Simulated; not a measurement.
Crystal: GdP.

```
Gd P
1.0
     0.00000    2.86994    2.86994
     2.86994    0.00000    2.86994
     2.86994    2.86994    0.00000
Gd P
1 1
Direct
  0.00000 0.00000 0.00000
  0.50000 0.50000 0.50000
```

The cell comes from a database or a generator and needn't be the stable form of this composition.

| Quantity | Value |
| --- | --- |
| Program | unnamed code |
| Task | relaxation of cell and atoms |
| Functional | LDA |
| Potentials or basis | built-in PAW |
| Cutoff | 420 eV (not typed: the program's choice for these potentials) |
| k mesh | 8 × 8 × 8 |
| Occupations | fermi-dirac, width 0.05 eV |
| Spin | collinear spin, ferromagnetic start |
| Starting moments | [7.0, 0.0] μB |
| Hubbard terms | Gd f U = 6 eV |

At the start: volume 23.64 Å³/atom.

Problem. How do energy, volume and symmetry change on relaxing?

Solution. It ends after 6 steps and the volume is 22.13 Å³/atom (-6.4 %); space group Fm-3m (No. 225, to 0.05 Å); moment 6.99 μB per cell.

The path:
| step | energy change (eV) | largest force (eV/Å) | volume (Å³) |
| --- | --- | --- | --- |
| 1 | 0.0000 | 0.0000 | 47.28 |
| 2 | -0.0536 | 0.0000 | 44.60 |
| 3 | -0.0544 | 0.0000 | 44.24 |
| 4 | -0.0544 | 0.0000 | 44.27 |
| 5 | -0.0537 | 0.0000 | 44.27 |
| 6 | -0.0537 | 0.0000 | 44.27 |

Final structure:
```xyz
2
Lattice="0.0000 2.8077 2.8077 2.8077 0.0000 2.8077 2.8077 2.8077 0.0000" Properties=species:S:1:pos:R:3 pbc="T T T"
Gd    0.0000    0.0000    0.0000
P     2.8077    2.8077    2.8077
```

Caveat: the magnetic or orbital state may not be the lowest; the plane-wave basis is chosen anew once the cell has moved, so the energies of steps on either side of that aren't comparable; a cell with one magnetic atom can't hold antiferromagnetic order, which such compounds often take; the PAW data sets come from PBE, with cores solved anew for the run's functional, which leaves a small shift of forces and pressure.

Run time: the LDA+U cell relaxation behind this (2 atoms in its input) took 15 s of wall time on 2 threads of Intel Xeon Platinum 8259CL (Skylake/Cascade Lake), with a peak memory of 0.47 GiB. The command was `dft run input.yaml --threads 2 --pin off --max-ram 5632MiB --backend cpu --events-out ev --progress --plain --runs-dir out`. The host was shared with other jobs. The program was a development build.
